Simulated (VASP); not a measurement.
TiSe, 4 atoms in the cell. Symmetry: P4/nmm, No. 129, tetragonal system. Conventional cell: a = 4.178 Å, b = 4.178 Å, c = 5.984 Å, α = 90.00°, β = 90.00°, γ = 90.00°. Se (site symmetry 4mm) is surrounded by 4 Ti at 2.53 Å. Ti (site symmetry -4m2) is surrounded by 4 Se at 2.53 Å. The cell comes from a database or a generator and needn't be the stable form of this composition.

* Program: VASP 6.6.1
* Task: single point
* Functional: PBE
* Potentials or basis: VASP PAW PBE potentials, release 64 (Se, Ti_sv)
* Cutoff: 520 eV
* k mesh: 7 × 7 × 5
* Occupations: fermi-dirac, width 0.05 eV
* Spin: no spin polarisation
* Further INCAR settings: ALGO = Normal; EDIFF = 1e-07; NBANDS = 26

Potentials or basis: VASP PAW PBE potentials, release 64 (Se, Ti_sv).

Command:

```bash
$ cat potpaw_PBE.64/Se/POTCAR potpaw_PBE.64/Ti_sv/POTCAR > POTCAR
$ mpirun -np 1 vasp_std > vasp.out
```

Hardware: 1 thread of Intel(R) Xeon(R) Platinum 8375C CPU @ 2.90GHz (Ice Lake), on a shared host.

Q: How long does it take, and how much memory?

A: It took 100 s on 1 thread of Intel(R) Xeon(R) Platinum 8375C CPU @ 2.90GHz (Ice Lake) (shared host), peak memory 0.24 GiB. Counts: scf iterations 16, k points 30.
